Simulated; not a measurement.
**MnFe (P4/mmm): electronic heat capacity from the density of states**

These are results of an electronic-structure code, DFT r2SCAN, scalar-relativistic, plane waves, PAW, not measurements.

Plane waves to 500 eV, a k mesh through Γ of 16×16×12 on the computed 2-atom cell and Gaussian smearing (0.10 eV); collinear spin from starting moments -2.81 2.77 μB.

Relaxed cell: P4/mmm, a = 2.502 Å, b = 2.502 Å, c = 3.754 Å, α = 90.00°, β = 90.00°, γ = 90.00°, 2 atoms in the primitive cell. Whether it is the stable form of this composition wasn't checked.

The density of states at the Fermi level is 1.444 states/eV in the cell of 2 atoms (1 formula unit; both spins, tetrahedra on a 24×24×18 mesh). The run ends with a moment of -0.16 μB a cell (largest on a site 2.55 μB), and the figure is for this state; a paramagnetic sample can have a quite different one. Another magnetic order, if the compound takes it, can change N(E_F) and the shape of the cell a good deal.

Question: What Sommerfeld coefficient does this give?

Answer: Per formula unit N(E_F) = 1.444 states/eV. γ = (π²/3) k_B² N(E_F) N_A = 2.357 mJ/(mol K²) per state/eV, so γ = 3.4 mJ/(mol K²), a mole of formula units. This is the bare band result: a measured γ of the same phase and magnetic order is as a rule larger by a factor 1 + λ from phonons and spin fluctuations. N(E_F) at one energy is sensitive to the mesh where the density of states has sharp peaks.

The state reached may not be the lowest one.

Only this magnetic start was tried.

Cost: 1 run of about 1.8 core-minutes, on Arm Neoverse V1 (shared hosts).